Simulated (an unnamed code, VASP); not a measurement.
# CdTe in VASP and in the unnamed code

```
CELL_PARAMETERS angstrom
0.06410 3.20500 3.20500
3.20500 0.06410 3.20500
3.26910 3.26910 0.00000
ATOMIC_POSITIONS crystal
Cd 0.00000 0.00000 0.00000
Te 0.75000 0.75000 0.75000
```

Change from the starting cell: xy shear strain of +4 %, crystal datasets.

Alike in both runs: task electric field gradients; functional PBE; k mesh 10 × 10 × 10; occupations fermi-dirac, width 0.08 eV; no spin polarisation.

|  | VASP | unnamed code |
| --- | --- | --- |
| version | VASP 6.6.1 | unnamed code |
| potentials or method | VASP PAW PBE potentials, release 64 (Cd, Te), cutoff 520 eV | all-electron PAW with datasets made for the crystal, scalar-relativistic |

The unnamed code gave:

```
pressure (GPa)                                                 : 4.4
largest component of the traceless stress (GPa)                : 1.83
rms of the force components (eV/Å)                             : 0.182
Vzz of the field gradient on the site that differs most (V/Å²) : -20.3
```

Which values does VASP return?

Pressure (GPa): 4.5; largest component of the traceless stress (GPa): 1.85; rms of the force components (eV/Å): 0.185; Vzz of the field gradient on the site that differs most (V/Å²): -22.6.

Atom by atom the forces differ by 0.003 eV/Å (rms over components). The unnamed code ran all-electron here, so the differences hold the error of VASP's frozen core and of both bases. The unnamed code warned: «gradients_without_spin_orbit».
